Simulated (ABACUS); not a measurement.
**HBr under changes of volume**

One of the cells (23.744 Å³/atom); the others are scaled copies at fixed shape and fractional positions:

```
CELL_PARAMETERS angstrom
0.00000 2.82000 3.03150
2.77750 0.00000 3.03150
2.77750 2.82000 0.00000
ATOMIC_POSITIONS crystal
Br 0.50000 0.50000 0.50000
H 0.00000 0.00000 0.00000
```

* Program: ABACUS 3.10.1
* Functional: PBE
* Potentials or basis: PseudoDojo NC SR 0.4.1 PBE standard
* Cutoff: 993 eV
* Density cutoff: 3973 eV
* Basis: plane waves
* k mesh: 8 × 8 × 8
* Occupations: fermi-dirac, width 0.05 eV
* Spin: no spin polarisation

```csv
volume (Å³/atom),energy over the lowest point (meV/atom),pressure (GPa)
22.320,0.00,-7.2
22.795,21.11,-7.1
23.269,42.16,-7.1
23.744,63.10,-7.1
24.219,83.90,-7.0
24.694,?,?
25.169,124.95,-6.9
```

Question: What does the run at 24.694 Å³/atom give?

Answer: Energy over the lowest point 104.53 meV/atom; pressure -6.9 GPa.

Worked out: A Birch-Murnaghan fit of order 3 (a polynomial in V^(-2/3)) to the other rows has no minimum within the range. It gives 104.53 meV/atom at 24.694 Å³/atom, against the run's 104.53, and -dE/dV = -6.9 GPa, against -6.9.

Energies are extrapolated to zero smearing.

Cost: 7 timed runs behind this (PBE equation of state; inputs of 2 atoms) needed 4.9 to 6.4 s of wall time each (median 5.5 s), on 4 MPI ranks of AMD EPYC 9R45 (Zen 5). Launch command: `OMP_NUM_THREADS=1 mpirun -np 4 abacus > log`. The hosts were shared with other jobs, which can slow a run.
